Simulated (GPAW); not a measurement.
Crystal: TiRh.

```xyz
2
Lattice="3.1152 0.0000 0.0000 0.0000 3.1152 0.0000 0.0000 0.0000 3.1152" Properties=species:S:1:pos:R:3 pbc="T T T"
Rh    0.0000    0.0000    0.0000
Ti    1.5576    1.5576    1.5576
```

The cell comes from a database or a generator and needn't be the stable form of this composition.

Base run:

* Program: GPAW 26.7.0
* Functional: PBEsol
* Potentials or basis: PAW data sets generated in the run's folder for this functional
* Cutoff: 600 eV
* Basis: pw
* k mesh: 9 × 9 × 9
* Occupations: fermi-dirac, width 0.05 eV
* Spin: no spin polarisation

Its results: pressure -7.2 GPa.

The run is repeated on the same cell with these changes: functional from PBEsol to LDA; potentials or basis from PAW data sets generated in the run's folder for this functional to the program's PAW data sets (release 1.2.1) made for this functional. What comes out?

Pressure -12.4 GPa.

Wall-clock times with 2 atoms in the input: LDA band structure, 45 s; PBEsol band structure, 47 s. They ran on one thread of Arm Neoverse V2. Each time covers all that its run computed. The hosts were shared with other jobs.
